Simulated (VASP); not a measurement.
Here is a VASP 6.6.1 calculation.

File INCAR:

```
ALGO = Normal
EDIFF = 1E-6
ENCUT = 520
GGA = PS
ISIF = 2
ISMEAR = 0
LASPH = True
LCHARG = True
LELF = True
LREAL = False
LVHAR = True
LWAVE = False
NBANDS = 18
NELM = 100
PREC = Accurate
SIGMA = 0.1
```

Contents of KPOINTS:

```
k-points
0
Gamma
  6 6 4
```

POSCAR

```
MgSi
1.0
    5.2119103594     -1.5906025725      0.0000000000
    5.2119103594      1.5906025725      0.0000000000
   -2.5914607341      0.0000000000      6.9404370825
Mg Si
3 3
Direct
    0.0233430000      0.0233430000      0.0060224700
    0.3889151700      0.3889151700      0.2731053900
    0.3133992000      0.3133992000      0.6644435300
    0.6725361900      0.6725361900      0.3294303800
    0.0273033700      0.0273033700      0.6167929200
    0.7411720700      0.7411720700      0.9435373000
```

Potentials or basis: VASP PAW PBE potentials, release 64 (Mg, Si).

Command:

```sh
$ cat potpaw_PBE.64/Mg/POTCAR potpaw_PBE.64/Si/POTCAR > POTCAR
$ mpirun -np 1 vasp_std > vasp.out
```

Problem. What does it give for the pressure?

Solution. -4.0 GPa.

Problem. Predict the largest force.

Solution. 0.385 eV/Å.

Problem. Estimate the band gap on the k mesh.

Solution. None (metal or under the smearing width).

Forces on the atoms (eV/Å):
```
Mg   0.312  0.000  0.038
Mg  -0.042  0.000  0.115
Mg  -0.194  0.000 -0.140
Si  -0.075  0.000 -0.080
Si   0.204  0.000  0.327
Si  -0.205  0.000 -0.259
```

Caveat: the PAW data sets were made with another functional, which shifts forces and pressure a little.

Timing: the PBEsol single point behind this (6 atoms in its input) took 1.7 min (wall time) on one MPI rank of Intel Xeon Platinum 8559C (Emerald Rapids). The host was shared with other jobs, which can slow a run.
